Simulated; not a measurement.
## Run, HgI

Input file of the program:

```yaml
crystal:
  lattice:
    - [0.0, 4.882429, 0.0]
    - [4.882429, 0.0, 0.0]
    - [2.441214, 2.441214, -5.806695]
  atoms:
    - { symbol: Hg, position: [0.11118, 0.11118, 0.77764] }
    - { symbol: Hg, position: [0.88882, 0.88882, 0.22236] }
    - { symbol: I, position: [0.34524, 0.34524, 0.30952] }
    - { symbol: I, position: [0.65476, 0.65476, 0.69048] }
  symmetry: { tolerance: 0.0003 }
kpoints:
  mp_grid: { grid: [6, 6, 6], shift: [0, 0, 0] }
  band_path:
    path:
      - [0.0, 0.0, 0.0]
      - [0.5, 0.5, 0.5]
      - [0.5, 0.5, 0.25]
      - [0.0, 0.5, 0.0]
      - [0.0, 0.0, 0.0]
      - [0.0, 0.0, -0.5]
      - [0.0, 0.41162613, -0.29418693]
      - [0.0, 0.58837387, 0.29418693]
      - [0.0, 0.0, 0.0]
      - [0.5, 0.5, 0.5]
      - [0.41162613, 0.58837387, 0.5]
    npoints: 6
magnetization:
  spin_polarized: false
scf:
  occupations: { method: fermi_dirac }
  lower_state_search: "off"
  max_iter: 200
hamiltonian:
  pseudopotentials: { kind: paw }
  xc: pbe
basis:
  ecutwfc: 420
  fft_grid_basis: typed
output:
  forces: true
  stress: true
  eigenvalues: true
  bader: true
  populations: true
  elf: true
  write_potential: true
  volumetric_format: npy
  dos:
    e_range: [-12, 8]
    de: 0.05
    projected: { site_lists: { Hg: [Hg], I: [I] } }
checkpoint:
  read: saved_state
```

The run starts from an earlier solution of this cell. 

Parts of the output:

```
Free energy (F): -42653.6425 eV
Harris-Foulkes:  -42653.6425 eV  (|F-HF|=1.04e-8)
Internal energy: -42653.6424 eV  (E = F + TS)
E sigma→0 (E₀):  -42653.6425 eV
Entropy (-TS):    0.0000 eV (-0.014 meV/atom)
Fermi energy:    8.2842 eV
--- Forces (eV/Å), atoms counted from 1 ---
  atom   1  Hg     0.0000     0.0000     0.1523
  atom   2  Hg     0.0000     0.0000    -0.1523
  atom   3  I      0.0000     0.0000     0.3935
  atom   4  I      0.0000     0.0000    -0.3935
--- Stress (GPa, compression-positive) ---
        2.0231       0.0000       0.0000
        0.0000       2.0231       0.0000
        0.0000       0.0000       5.2180
  P = ⅓ Tr σ = 3.0880 GPa (30.880 kbar)
--- Löwdin populations: 4 sites ---
  site symbol       q [e]
     0     Hg     19.3260
     1     Hg     19.3260
     2      I     17.4860
     3      I     17.4860
  spilling = 0.0051 (of n_electrons = 74.0000)
--- Bader charges: 4 sites ---
  site symbol  charge [e]  shift [e]
     0     Hg      0.2699     0.0005
     1     Hg      0.2699     0.0005
     2      I     -0.2699     0.0005
     3      I     -0.2699     0.0005
```

Absolute energies hang on the potentials; compare differences alone.

Origin: a database entry at a rescaled volume.

Cost: the run behind this (4 atoms in its input) took 31 s of wall time on one thread (processor not recorded). The program was a development build.
